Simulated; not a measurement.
**ZrO2: the effect of Hubbard term**

Crystal: ZrO2.

```xyz
12
Lattice="6.6350 -1.9928 0.0000 6.6350 1.9928 0.0000 -2.0764 0.0000 6.7444" Properties=species:S:1:pos:R:3 pbc="T T T"
Zr   10.2928    0.0000    5.3162
Zr   10.2717    0.0000    1.4301
Zr    0.9219    0.0000    5.3142
Zr    0.9009    0.0000    1.4281
O    12.2341    0.0000    0.8221
O     3.0812    0.0000    5.3331
O    10.5184    0.0000    3.3415
O     8.0434    0.0000    5.7599
O     3.1503    0.0000    0.9845
O     0.6752    0.0000    3.4028
O     8.1124    0.0000    1.4113
O    -1.0404    0.0000    5.9223
```

The cell comes from a database or a generator and needn't be the stable form of this composition.

Alike in all runs:

```yaml
Program: an electronic-structure code
Task: single point
Functional: r2SCAN
Potentials_or_basis: built-in PAW
Cutoff: "500 eV (not typed: the program's choice for these potentials)"
k_mesh: 5 × 5 × 3
Occupations: fermi-dirac, width 0.05 eV
Spin: no spin polarisation
Hubbard_projectors: ortho-atomic (the default)
Double_counting: fll (the default)
```

| Hubbard term | gap on the mesh (eV) | pressure (GPa) | largest force (eV/Å) |
| --- | --- | --- | --- |
| Zr d U = 3 eV | 5.49 | 2.7 | 0.13 |
| Zr d U = 4 eV | ? | ? | ? |
| Zr d U = 5 eV | 5.73 | 4.7 | 0.22 |
| Zr d U = 6 eV | 5.66 | 5.9 | 0.27 |
| Zr d U = 8 eV | 5.51 | 8.3 | 0.37 |

What does the run with Hubbard term Zr d U = 4 eV give?

gap on the mesh 5.68 eV; pressure 3.7 GPa; largest force 0.17 eV/Å.

Worked out: A parabola through the other rows of the gap on the mesh, of slope 0.0987 eV per eV there, gives 5.63 eV, against the run's 5.68. A parabola through the other rows of the pressure, of slope 1.02 GPa per eV there, gives 3.7 GPa, against the run's 3.7. A straight line through the other rows of the largest force, of slope 0.0481 eV/Å per eV, gives 0.18 eV/Å, against the run's 0.17.

Caveats: odd divisions of the mesh miss points on the zone boundary, where band edges often lie, so the gap on the mesh can be too wide; the PAW data sets come from PBE, with cores solved anew for the run's functional, which leaves a small shift of forces and pressure.

A k mesh can miss the band edges.

Runs at the PBE level aren't shown here.

Run times: 5 timed runs behind this (r2SCAN+U single point; inputs of 12 atoms) took 14 to 17 s of wall time each (median 15 s), on 4 threads of Arm Neoverse V1. Launch command: `dft run input.yaml --threads 4 --pin off --max-ram 11264MiB --backend cpu --events-out ev --progress --plain --runs-dir out`. The hosts were shared with other jobs. The program was a development build.
